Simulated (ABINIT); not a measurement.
Runs of ABINIT 10.8.3 (patched build) on SiC (Moissanite 3C). It takes space group F-43m (No. 216, cubic). Conventional cell: a = 4.358 Å, b = 4.358 Å, c = 4.358 Å, α = 90.00°, β = 90.00°, γ = 90.00°. Si (site symmetry -43m) is surrounded by 4 C at 1.89 Å. Around C (site symmetry -43m) lie 4 Si at 1.89 Å. 

| task | level | potentials or basis | cutoff (eV) | fine-grid cutoff | gap on the mesh (eV) | pressure (GPa) | V0 of scaled cells (Å³/atom) | B0 (GPa) |
| --- | --- | --- | --- | --- | --- | --- | --- | --- |
| equation of state | PBE | PseudoDojo NC SR PBE v0.4.1 standard | 1116 | - | - | - | 10.50 | 212 |
| single point | LDA | JTH PAW PBE v2.0 | 626 | 1224.51 eV | 1.31 | -4.2 | - | - |
| single point | BLYP | JTH PAW PBE v2.0 | 626 | 1224.51 eV | 1.70 | 8.1 | - | - |
| single point | PBEsol | JTH PAW PBE v2.0 | 626 | 1224.51 eV | 1.24 | -0.6 | - | - |
| equation of state | PBE | PseudoDojo NC SR PBE v0.5 standard | 1116 | - | - | - | 10.50 | 212 |
| single point | AM05 | JTH PAW PBE v2.0 | 626 | 1224.51 eV | 1.24 | -1.1 | - | - |
| single point | WC | JTH PAW PBE v2.0 | 626 | 1224.51 eV | 1.28 | -0.6 | - | - |
| equation of state | PBE | PseudoDojo NC SR PBE v0.5 stringent | 1116 | - | - | - | 10.50 | 212 |
| equation of state | PBE | SG15 NC PBE v1.2 | 1088 | - | - | - | 10.51 | (b) |
| equation of state | PBE | PseudoDojo NC SR PBE v0.4 stringent | 1116 | - | - | - | 10.50 | 212 |
| equation of state | PBE | unnamed-code NC PBE | 1116 | - | - | - | 10.51 | 212 |
| equation of state | PBE | JTH PAW PBE v2.0 | 517 | 1034.03 eV | - | - | (a) | 209 |

Alike in all rows: no spin polarisation; cell as given; k mesh 10 × 10 × 10; smearing fermi-dirac 0.05 eV.

Question: Fill in the values left out.

Answer: (a) 10.48; (b) 211.

Caveats: pressures at fixed basis lie under the slope of the energies (some runs); the PAW data sets were made with another functional, which shifts forces and pressure a little (some runs).

A k mesh can miss the band edges.

Wall times with 2 atoms in the input: LDA single point, 8 s; WC single point, 9.1 s; BLYP single point, 11 s; AM05 single point, 12 s; PBEsol single point, 12 s; PBE equation of state (7 runs), 42 s to 1.8 min each. They ran on one thread of Arm Neoverse V1 or Arm Neoverse V2. Launch command: `abinit run.abi > log 2>&1`. This isn't a like-for-like benchmark. The hosts were shared with other jobs.
